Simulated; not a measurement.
Crystal: YN.

```xyz
2
Lattice="0.0000 2.6480 2.6480 2.6480 0.0000 2.6480 2.6480 2.6480 0.0000" Properties=species:S:1:pos:R:3 pbc="T T T"
Y     0.0000    0.0000    0.0000
N     1.3240    1.3240    1.3240
```

The cell comes from a database or a generator and needn't be the stable form of this composition.

| Property | Result |
| --- | --- |
| Program | unnamed code |
| Task | relaxation of cell and atoms |
| Functional | BLYP |
| Dispersion | D3(BJ) |
| Potentials or basis | built-in PAW |
| Cutoff | 420 eV (not typed: the program's choice for these potentials) |
| k mesh | 9 × 9 × 9 |
| Occupations | fermi-dirac, width 0.05 eV |
| Spin | no spin polarisation |

At the start: volume 18.57 Å³/atom.

Problem. Where does the relaxation end?

Solution. It ends after 7 steps and the volume is 18.04 Å³/atom (-2.8 %); space group F-43m (No. 216, to 0.05 Å).

Step by step:
| step | energy change (eV) | largest force (eV/Å) | volume (Å³) |
| --- | --- | --- | --- |
| 1 | 0.0000 | 0.0000 | 37.13 |
| 2 | -0.0103 | 0.0000 | 35.59 |
| 3 | -0.0121 | 0.0000 | 36.13 |
| 4 | -0.0122 | 0.0000 | 36.11 |
| 5 | -0.0105 | 0.0000 | 36.11 |
| 6 | -0.0106 | 0.0000 | 36.09 |
| 7 | -0.0106 | 0.0000 | 36.09 |

Final structure:
```
Y N
1.0
     0.00000    2.62287    2.62287
     2.62287    0.00000    2.62287
     2.62287    2.62287    0.00000
Y N
1 1
Direct
  0.00000 0.00000 0.00000
  0.25000 0.25000 0.25000
```

Caveat: the plane-wave basis is chosen anew once the cell has moved, so the energies of steps on either side of that aren't comparable; the pressure holds a Pulay correction of +0.3 GPa for the finite cutoff; the PAW data sets come from PBE, with cores solved anew for the run's functional, which leaves a small shift of forces and pressure.

The BLYP+D3(BJ) cell relaxation behind this (2 atoms in its input) needed 7.1 s (wall time) on 2 threads of Arm Neoverse V2, with a peak memory of 0.31 GiB. Launch command: `dft run input.yaml --threads 2 --pin off --max-ram 5632MiB --backend cpu --events-out ev --progress --plain --runs-dir out`. The host was shared, and the program was a development build.
